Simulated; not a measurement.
A plane-wave DFT run (scalar-relativistic PAW potentials unless the input names others): input and command.

```yaml
crystal:
  lattice:
    - [2.9560037107, 0.0, 0.0]
    - [0.0, 2.9560037107, 0.0]
    - [0.0, 0.0, 2.9560037107]
  atoms:
    - { symbol: Al, position: [-0.0507441853, 0.0, -0.0507441853] }
    - { symbol: Cu, position: [0.5, 0.5, 0.5] }
basis:
  ecutwfc: 420
kpoints:
  mp_grid: { grid: [20, 20, 20] }
hamiltonian:
  xc: pbesol
scf:
  occupations: { method: gaussian, width: 0.15 }
  mixing: { algorithm: msr1, beta: 0.05, ndim: 4 }
output:
  forces: true
  eigenvalues: true
  stress: true
```

```bash
dft run input.yaml --threads 2 --pin off --max-ram 5120MiB --backend cpu --events-out ev --progress --plain --runs-dir out
```

Abridged log:
```
Pseudopotentials: kind: paw
Pseudopotential: Al, paw, valence charge 3, recommended cutoff 420 eV (normal)
Pseudopotential: Cu, paw, valence charge 19, recommended cutoff 420 eV (normal)
Functional definition: PBEsol
Crystal: 2 atoms, lattice volume = 25.829 Å³
Basis set: ecut = 420 eV, 485 PW (Γ), exchange–correlation on 40×40×40 points (8 copies of the dense FFT grid, shifted against one another)
Bands: 15, of which v1, the nominal top of the filled ones, is band 11 counted from 1 (10 counted from 0)
Symmetry: 4 space group operations
Space group: Amm2 (ITA 38), of the structure as read, at distance tolerance 3.0e-5 Å
k-points: 1221 of 8000 (time reversal used)
Initial density: superposition of atomic densities (neutral atoms: chi_scale 0, normalization atom), corrected by the library's trained network
Initial wavefunctions: pseudopotential atomic-orbital guess
Functional: x = pbesol(κ = 0.804, μ = 0.12345679), c = pbesol(β = 0.046)
SCF iter   1: F=—  HF=-7113.541111 eV  |F-HF|=—  |Δ(HF+E_count)|=         —  Δρ=1.70e-2  dr2=3.79e-2  ethr=1.77e-3  ⟨swp⟩=4.1  Hψ=81471  notcnv=0
SCF iter   2: F=—  HF=-7113.538572 eV  |F-HF|=—  |Δ(HF+E_count)|=   2.54e-3  Δρ=1.41e-2  dr2=2.58e-2  ethr=1.72e-4  ⟨swp⟩=1.0  Hψ=28088  notcnv=0
SCF iter   3: F=—  HF=-7113.533902 eV  |F-HF|=—  |Δ(HF+E_count)|=   4.67e-3  Δρ=2.75e-3  dr2=1.20e-3  ethr=1.17e-4  ⟨swp⟩=2.2  Hψ=25465  notcnv=0  defer=9
SCF iter   4: F=—  HF=-7113.533518 eV  |F-HF|=—  |Δ(HF+E_count)|=   3.84e-4  Δρ=1.93e-3  dr2=5.76e-4  ethr=5.44e-6  ⟨swp⟩=1.0  Hψ=18249  notcnv=0  defer=9
SCF iter   5: F=—  HF=-7113.533324 eV  |F-HF|=—  |Δ(HF+E_count)|=   1.94e-4  Δρ=5.84e-4  dr2=8.82e-5  ethr=2.62e-6  ⟨swp⟩=2.2  Hψ=27048  notcnv=0  defer=9
SCF iter   6: F=—  HF=-7113.533242 eV  |F-HF|=—  |Δ(HF+E_count)|=   8.25e-5  Δρ=1.27e-4  dr2=1.71e-6  ethr=4.01e-7  ⟨swp⟩=2.4  Hψ=26666  notcnv=0  defer=9
SCF iter   7: F=—  HF=-7113.533243 eV  |F-HF|=—  |Δ(HF+E_count)|=   1.04e-6  Δρ=6.87e-5  dr2=6.40e-7  ethr=7.77e-9  ⟨swp⟩=2.0  Hψ=25468  notcnv=0  defer=9
SCF iter   8: F=—  HF=-7113.533243 eV  |F-HF|=—  |Δ(HF+E_count)|=   7.72e-8  Δρ=3.34e-5  dr2=1.73e-7  ethr=2.91e-9  ⟨swp⟩=1.0  Hψ=18249  notcnv=0  defer=9
SCF iter   9: F=—  HF=-7113.533243 eV  |F-HF|=—  |Δ(HF+E_count)|=   4.61e-8  Δρ=2.66e-5  dr2=1.08e-7  ethr=4.55e-10  ⟨swp⟩=5.1  Hψ=79303  notcnv=0
SCF iter  10: F=-7113.533243 eV  HF=-7113.533243 eV  |F-HF|=2.42e-8  |Δ(HF+E_count)|=   7.81e-9  Δρ=1.36e-5  dr2=2.94e-8  ethr=4.55e-10  ⟨swp⟩=3.5  Hψ=51232  notcnv=0
SCF 1 converged in 10 iterations: F = -7113.533243 eV  dr2 = 2.94e-8
SCF converged after 10 iterations
Free energy (F): -7113.533243 eV
Harris-Foulkes:  -7113.533243 eV  (|F-HF|=2.42e-8)
Internal energy: -7113.525673 eV  (E = F + TS)
E sigma→0 (E₀):  -7113.529458 eV
Entropy (-TS):   -0.007570 eV (-3.785 meV/atom)
Fermi energy:    13.649473 eV
--- Forces (eV/Å), atoms counted from 1 ---
  atom   1  Al     0.72488947     0.00000000     0.72488947
  atom   2  Cu    -0.72491172     0.00000000    -0.72491172
--- Stress (GPa, compression-positive) ---
        2.007853       0.000000       2.868009
        0.000000       3.166068       0.000000
        2.868009       0.000000       2.007853
  P = ⅓ Tr σ = 2.3939 GPa (23.939 kbar)
```

Apart from outputs and empty bands, the input differs from a reference run on usual settings in scf.mixing.algorithm: not typed → "msr1"; scf.mixing.beta: not typed → 0.05; scf.mixing.ndim: not typed → 4. The reference, at the same geometry (not necessarily relaxed), gave pressure 2.39 GPa, largest force 1.025 eV/Å, no gap on the mesh. This run converged in 10 SCF iterations (reference: 6) with an energy at zero smearing within 0.01 meV/atom of the reference's, pressure 2.39 GPa, largest force 1.025 eV/Å, no gap on the mesh.

Time: 45 s on 2 threads of AMD EPYC (Zen 3), on a shared host, peak memory 0.82 GiB.